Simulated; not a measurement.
Strain and field gradients in SrTiO3

Cell: a structure deposited in the COD whose atoms were relaxed with PBE, the cell held.

```
CELL_PARAMETERS angstrom
-2.75550 2.75550 3.89800
2.75550 -2.75550 3.89800
2.75550 2.75550 -3.89800
ATOMIC_POSITIONS crystal
Sr 0.75000 0.25000 0.50000
Sr 0.25000 0.75000 0.50000
Ti 0.00000 0.00000 0.00000
Ti 0.50000 0.50000 0.00000
O 0.25000 0.25000 0.00000
O 0.75000 0.75000 0.00000
O 0.72832 0.22832 0.95665
O 0.22832 0.27168 0.50000
O 0.27168 0.77168 0.04335
O 0.77168 0.72832 0.50000
```

Sites (sets of like atoms) are named by element and the number of their first atom in this list.

The numbers come from a DFT calculation (PBE, plane waves and PAW, scalar-relativistic, 420 eV cutoff, Γ-centred 8×8×8 k-points, Fermi–Dirac smearing 0.02 eV).

The cell is stretched along z (the third Cartesian axis of the run's cell), x and y held, and the ions relax again each time.

```
strain along z (%)  Sr: V along z (10²¹ V/m²)  Ti: V along z (10²¹ V/m²)  O5: V along z (10²¹ V/m²)  O7: V along z (10²¹ V/m²)
                -3                      -1.32                      -3.52                       0.01                      -1.26
                -2                      -1.76                      -2.47                       0.41                      -1.12
                -1                      -1.60                      -1.36                       0.82                      -0.93
                 0                      -1.43                      -0.31                       1.21                      -0.74
                +1                      -1.25                       0.70                       1.59                      -0.56
                +2                      -2.01                       1.41                       1.92                      -0.46
                +3                          ?                          ?                          ?                          ?
```

(1) Estimate the row at +3 % from the others.

Answers

(1) Sr: -1.72; Ti: 2.33; O5: 2.27; O7: -0.27. Worked for Sr: a straight line through the other 6 rows has a slope of -0.050 × 10²¹ V/m² per per cent of strain and gives -1.74 at +3 %, against -1.72 from the run; the rows don't lie on one smooth curve, and relaxations that stop at forces of about 0.02 eV/Å can cause such scatter. Worked for Ti: a straight line through the other 6 rows has a slope of 1.005 × 10²¹ V/m² per per cent of strain and gives 2.59 at +3 %, against 2.33 from the run; over all rows the step per per cent runs from 1.04 at the compressed end to 0.92 at the stretched end. For ⁴⁷Ti that is 7.3 MHz of C_Q per per cent.

At this cell the PBE pressure is 5 GPa, so with PBE the cell would grow if it were relaxed. Without spin–orbit coupling (the program notes it for Sr) the gradients can shift by some per cent, and by up to a factor of two, as the program warns.

Time and hardware: 7 timed runs behind this (inputs of 10 atoms) needed 4.1 to 11 s of wall time each (median 5.7 s), on 4 threads of AMD EPYC 9R45 (Zen 5). Launch command: `dft run input.yaml --threads 4 --pin off --max-ram 8192MiB --backend cpu --events-out ev --progress --plain --runs-dir out`. The hosts were shared, and the program was a development build.
